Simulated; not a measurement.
A series in volume scale on SnP

Periodic Kohn-Sham DFT of a crystal at fixed atoms, scaled to volume_scale times the given cell; pressure positive in compression, energy less spherical unpolarised free atoms, largest_vzz the field gradient of largest size among the nuclei. The results are calculated, by an electronic-structure code.

The cell before it is scaled or strained (space group Fm-3m, No. 225):
```
cell vectors (Å)
   0.0000     2.7793     2.7793
   2.7793     0.0000     2.7793
   2.7793     2.7793     0.0000
atoms (fractions of the cell vectors)
Sn  0.50000  0.50000  0.50000
P   0.00000  0.00000  0.00000
```

Settings of every row: method all-electron LAPW; functional PBEsol; relativity scalar; k mesh 10x10x10; filling fermi-dirac; smearing width 0.05 eV; basis error target 0.5 meV/atom; nucleus gaussian.

Atom start moment: 0 on all atoms.

Limits: the cell comes from a prototype or a list of computed structures and needn't be the stable phase.

| row | volume scale | V (Å³/atom) | pressure (GPa) | energy less free atoms (eV/atom) |
| --- | --- | --- | --- | --- |
| 1 | 0.9405 | 20.191 | ? | ? |
| 2 | 0.97 | 20.825 | 0.693 | -5.0509 |
| 3 | 1 | 21.47 | -1.798 | -5.0485 |
| 4 | 1.03 | 22.113 | -3.89 | -5.037 |
| 5 | 1.06 | 22.757 | -5.64 | -5.0177 |

Question: what pressure and energy less free atoms should row 1 give?

Worked fit of pressure. Take u = (V_r/V)^(2/3) − 1 with V_r = 21.791 Å³ an atom, which is twice the finite (Eulerian) strain; such expansions in the strain, on which the Birch-Murnaghan equation of state is built, carry the rest volume and the bulk modulus. The shown rows have u = 0.03069, 0.00994, -0.00973, -0.0285. Least squares give pressure = −2.888 + 106.253 × u + 339.98 × u² GPa; a straight line predicts inner rows, each left out in turn, worse (root mean square 0.19 against 0.00066 GPa). All shown rows lie on it to the printed digit. The pressure vanishes at u = 0.0252, or V = 20.99 Å³ an atom, and there the bulk modulus at fixed shape and fractions is B = −V dP/dV = (2/3)(1 + u) dP/du = 84.3 GPa. The withheld row has u = 0.05215, so the fit gives −2.888 + 106.253 × (0.05215) + 339.98 × (0.05215)² = 3.578 GPa.

The calculation gave 3.567 GPa. The fit lies 0.011 GPa (0.12 % of the column's range) above it; its largest miss of a shown row is 0.000 GPa. This row lies beyond the range of the fit.

Worked fit of energy less free atoms. Take u = (V_r/V)^(2/3) − 1 with V_r = 21.791 Å³ an atom, which is twice the finite (Eulerian) strain; such expansions in the strain, on which the Birch-Murnaghan equation of state is built, carry the rest volume and the bulk modulus. The shown rows have u = 0.03069, 0.00994, -0.00973, -0.0285. Least squares give energy less free atoms = −5.04381 − 0.5863 × u + 11.573 × u² eV/atom; a straight line predicts inner rows, each left out in turn, worse (root mean square 0.0064 against 1.6e-05 eV/atom). All shown rows lie on it to the printed digit. Its lowest point lies at u = 0.0253, or V = 20.99 Å³ an atom, and the curvature there gives the bulk modulus at fixed shape and fractions, B = (4/9)(1 + u)² E″(u)/V = 82.6 GPa. The withheld row has u = 0.05215, so the fit gives −5.04381 − 0.5863 × (0.05215) + 11.573 × (0.05215)² = -5.0429 eV/atom.

The calculation gave -5.0426 eV/atom. The fit lies 0.0003 eV/atom (0.9 % of the column's range) below it; its largest miss of a shown row is 0.0000 eV/atom. This row lies beyond the range of the fit.

Time and hardware: 5 timed runs behind this (inputs of 2 atoms) needed 6.6 to 13 s of wall time each (median 7.8 s), on one thread of AMD EPYC 7R43 (Zen 3). Launch command: `dft run input.yaml --threads 1 --pin off --max-ram 2048MiB --backend cpu --events-out ev --progress --plain --runs-dir out`. The hosts were shared, and the program was a development build.
